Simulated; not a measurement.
## Li in Nb2CS2

Theory: DFT PBE+D3(BJ), scalar-relativistic, plane waves, PAW.

Cutoff 420 eV; k points 12×12×4 on the computed 5-atom cell (Γ-centred); Gaussian smearing, width 0.10 eV; no spin polarisation for the host; each changed cell takes a mesh and smearing chosen by its own gap and starts from the host's moments or customary ones, or runs without spin. Cells and atoms are relaxed to the nearest stationary point that keeps the symmetry of their start (forces under 0.02 to 0.04 eV/Å, stress under 0.1 to 0.2 GPa); energies are at zero smearing, without zero-point or thermal terms.

Relaxed host (gap on the mesh 0 eV):

```xyz
5
Lattice="3.2480 0.0000 0.0000 -1.6240 2.8128 0.0000 0.0000 0.0000 8.4543" Properties=species:S:1:pos:R:3 pbc="T T T"
Nb    0.0000    1.8752    1.1910
Nb    1.6240    0.9376    7.2634
C     0.0000    0.0000    0.0000
S     0.0000    1.8752    5.6279
S     1.6240    0.9376    2.8264
```

Cases: (1) 1 Li in a 1×1×1 repeat of the cell, at (0.000 0.000 0.500) in fractions of that repeat, 2.34 Å from the nearest atom of the relaxed host; (2) 1 Li in a 2×1×1 repeat of the cell, at (0.000 0.000 0.500) in fractions of that repeat, 2.34 Å from the nearest atom of the relaxed host.

The table gives the energy per Li taken from Li metal (negative: uptake is favourable), the mean voltage, the swelling and the final surroundings.

```
case formula energy per Li (eV) mean voltage (V)  ΔV (%) principal strains (%) nearest host atoms of the first Li gap (eV)
   1   LiNb2CS2               -2.04              2.04    +7.1         +3.1 +1.9 +1.9                   6 (S) from 2.47 Å         0
   2  LiNb4C2S4               -2.16              2.16    +5.3         +3.1 +1.1 +1.0                   6 (S) from 2.46 Å         0
```

Each ion keeps what symmetry its start has, so a lower place off a symmetric site can be missed, above all for H.

Voltages count 1 electron per Li and hold for the ions inside the host, not for its break-up into other phases.

Relaxed structure of case 2, the lowest per ion:

```
Nb C S Li
1.0
     6.56686    0.00188   -0.01102
    -1.64090    2.84212    0.00000
    -0.01478   -0.00854    8.71447
Nb C S Li
4 2 4 1
Direct
  0.17381 0.67381 0.13229
  0.66106 0.66106 0.13413
  0.33894 0.33894 0.86587
  0.82619 0.32619 0.86771
  0.50000 0.00000 0.00000
  0.00000 0.00000 0.00000
  0.16617 0.66617 0.68019
  0.66346 0.66346 0.67712
  0.33654 0.33654 0.32288
  0.83383 0.33383 0.31981
  0.00000 0.00000 0.50000
```

Cost: 3 runs of about 10 core-minutes in all, on Arm Neoverse V1 (shared hosts).